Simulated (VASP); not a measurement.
# Settings for YN: equation of state

YN, Fm-3m (no. 225), 2 atoms in the cell. PBEsol; PAW potentials Y_sv_GW, N_GW (PBE set). VASP 6.6.1.

Wanted: equilibrium volume within 0.5 %; bulk modulus within 2.5 %.

What the run is for: choice of potentials; Volumes (times the given one): 0.91, 0.94, 0.97, 1, 1.03, 1.06, 1.09.

## Potentials and cutoff

| Potentials and cutoff | Equilibrium volume (Å³/atom) | Bulk modulus (GPa) | Time (s) |
|---|---|---|---|
| Y_sv_GW N_GW, ENCUT 670 | 14.33 | 169.3 | 90 |
| Y_sv N_h, ENCUT 1210 | 14.31 | 169.9 | 144 |
| Y_sv N, ENCUT 640 | 14.32 | 170.2 | 74 |

## Question

For each series: keep the first row unless others stay within the tolerance and take at least 30 % less time, and then take the fastest.

## Answer

- Potentials and cutoff: Y_sv_GW N_GW, ENCUT 670

The chosen settings are those of the reference run.

## The input

INCAR:
```
GGA = PS
ISMEAR = 0
SIGMA = 0.03
LWAVE = False
LCHARG = False
ISIF = 2
NSW = 0
ENCUT = 670
PREC = Accurate
LASPH = True
LREAL = False
ALGO = Normal
EDIFF = 1E-7
NELM = 120
GGA_COMPAT = False
EFERMI = MIDGAP
```

KPOINTS:
```
k-points
0
Gamma
  8 8 8
```

POSCAR.step1:
```
YN
1.0
    0.0000000000      2.3630335662      2.3630335662
    2.3630335662      0.0000000000      2.3630335662
    2.3630335662      2.3630335662      0.0000000000
Y N
1 1
Direct
    0.0000000000      0.0000000000      0.0000000000
    0.5000000000      0.5000000000      0.5000000000
```

POSCAR.step2:
```
YN
1.0
    0.0000000000      2.3887207261      2.3887207261
    2.3887207261      0.0000000000      2.3887207261
    2.3887207261      2.3887207261      0.0000000000
Y N
1 1
Direct
    0.0000000000      0.0000000000      0.0000000000
    0.5000000000      0.5000000000      0.5000000000
```

POSCAR.step3:
```
YN
1.0
    0.0000000000      2.4138670027      2.4138670027
    2.4138670027      0.0000000000      2.4138670027
    2.4138670027      2.4138670027      0.0000000000
Y N
1 1
Direct
    0.0000000000      0.0000000000      0.0000000000
    0.5000000000      0.5000000000      0.5000000000
```

POSCAR.step4:
```
YN
1.0
    0.0000000000      2.4385000000      2.4385000000
    2.4385000000      0.0000000000      2.4385000000
    2.4385000000      2.4385000000      0.0000000000
Y N
1 1
Direct
    0.0000000000      0.0000000000      0.0000000000
    0.5000000000      0.5000000000      0.5000000000
```

POSCAR.step5:
```
YN
1.0
    0.0000000000      2.4626451346      2.4626451346
    2.4626451346      0.0000000000      2.4626451346
    2.4626451346      2.4626451346      0.0000000000
Y N
1 1
Direct
    0.0000000000      0.0000000000      0.0000000000
    0.5000000000      0.5000000000      0.5000000000
```

POSCAR.step6:
```
YN
1.0
    0.0000000000      2.4863258675      2.4863258675
    2.4863258675      0.0000000000      2.4863258675
    2.4863258675      2.4863258675      0.0000000000
Y N
1 1
Direct
    0.0000000000      0.0000000000      0.0000000000
    0.5000000000      0.5000000000      0.5000000000
```

POSCAR.step7:
```
YN
1.0
    0.0000000000      2.5095639047      2.5095639047
    2.5095639047      0.0000000000      2.5095639047
    2.5095639047      2.5095639047      0.0000000000
Y N
1 1
Direct
    0.0000000000      0.0000000000      0.0000000000
    0.5000000000      0.5000000000      0.5000000000
```

Commands (each step's output is kept before the next begins):
```
cat potpaw_PBE.64/Y_sv_GW/POTCAR potpaw_PBE.64/N_GW/POTCAR > POTCAR
cp POSCAR.step1 POSCAR
mpirun -np 1 vasp_std > vasp.out
cp POSCAR.step2 POSCAR
mpirun -np 1 vasp_std > vasp.out
cp POSCAR.step3 POSCAR
mpirun -np 1 vasp_std > vasp.out
cp POSCAR.step4 POSCAR
mpirun -np 1 vasp_std > vasp.out
cp POSCAR.step5 POSCAR
mpirun -np 1 vasp_std > vasp.out
cp POSCAR.step6 POSCAR
mpirun -np 1 vasp_std > vasp.out
cp POSCAR.step7 POSCAR
mpirun -np 1 vasp_std > vasp.out
```

Limits: Total energies under different potentials can't be compared; the cell and the gap can.

The chosen input took VASP 6.6.1 90 s on 1 core (Intel Xeon 6975P-C (Granite Rapids)), a shared host.
